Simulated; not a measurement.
Crystal: SiS2.

```
CELL_PARAMETERS angstrom
-2.78200 4.77250 2.77600
2.78200 -4.77250 2.77600
2.78200 4.77250 -2.77600
ATOMIC_POSITIONS crystal
S 0.38180 0.70880 0.09060
S 0.61820 0.29120 0.90940
S 0.88180 0.79120 0.67300
S 0.11820 0.20880 0.32700
Si 0.25000 0.25000 0.00000
Si 0.75000 0.75000 0.00000
```

Base run:

* Program: an electronic-structure code
* Functional: PBE0
* Potentials or basis: built-in PAW
* Cutoff: 420 eV
* Density cutoff: 1680 eV
* k mesh: 4 × 4 × 4
* Occupations: fixed
* Spin: no spin polarisation

Its results: band gap on the k mesh 4.69 eV, indirect (least direct gap 4.98 eV); largest force 0.172 eV/Å.

The run is repeated on the same cell with these changes: functional from PBE0 to HSE06; level from pbe0 to hse06. What comes out?

Band gap on the k mesh 3.95 eV, indirect (least direct gap 4.23 eV); largest force 0.154 eV/Å.

Caveats: the k mesh misses the band edges, so the gap on the mesh is wider than the one along the path; the PAW data sets come from PBE, with cores solved anew for the run's functional, which leaves a small shift of forces and pressure.

Not every run made on this cell is shown here.

Wall-clock times with 6 atoms in the input: HSE06 band structure, 31 s; PBE0 band structure, 37 s. They ran on one NVIDIA H100 GPU, with 2 threads of AMD EPYC 7R13 (Zen 3). The times give a sense of scale, and aren't a controlled comparison. The hosts were shared, so the times are rough. The program was a development build.
